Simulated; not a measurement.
The system is VS2.

```
V S
1.0
     3.26967    0.00000    0.00000
    -1.63483    2.83161    0.00000
     0.00000    0.00000    5.93307
V S
1 2
Direct
  0.00000 0.00000 0.00000
  0.33333 0.66667 0.23938
  0.66667 0.33333 0.76062
```

The cell is a database's computed one.

Base run:

```yaml
Program: an electronic-structure code
Functional: LDA
Potentials_or_basis: built-in PAW
Cutoff: "420 eV (not typed: the program's choice for these potentials)"
k_mesh: 9 × 9 × 5
Occupations: fermi-dirac, width 0.05 eV
Spin: collinear spin, ferromagnetic start
Starting_moments: "[2.0, 0.0, 0.0] μB"
```

Its results: band gap on the k mesh none (metal or under the smearing width); pressure -8.5 GPa; net moment 0.35 μB per cell; site moments V +0.30; S -0.01 μB; largest force 0.244 eV/Å.

Question: The run is repeated on the same cell with these changes: functional from LDA to PBEsol. What comes out?

Answer: Band gap on the k mesh none (metal or under the smearing width); pressure -5.3 GPa; net moment 0.61 μB per cell; site moments V +0.55; S -0.02 μB; largest force 0.051 eV/Å.

PBEsol binds less tightly than LDA, so the same cell stands under more pressure.

Caveats: the PAW data sets come from PBE, with cores solved anew for the run's functional, which leaves a small shift of forces and pressure; this functional lacks dispersion, which binds the layers, so the pressure and a relaxed spacing across them are unreliable (some runs).

Wall-clock times with 3 atoms in the input: PBEsol band structure, 7.6 s; LDA band structure, 8.1 s. They ran on 2 threads of Intel Xeon Platinum 8175M (Skylake/Cascade Lake). Launch command: `dft run input.yaml --threads 2 --pin off --max-ram 5632MiB --backend cpu --events-out ev --progress --plain --runs-dir out`. This isn't a like-for-like benchmark. The hosts were shared, and the program was a development build.
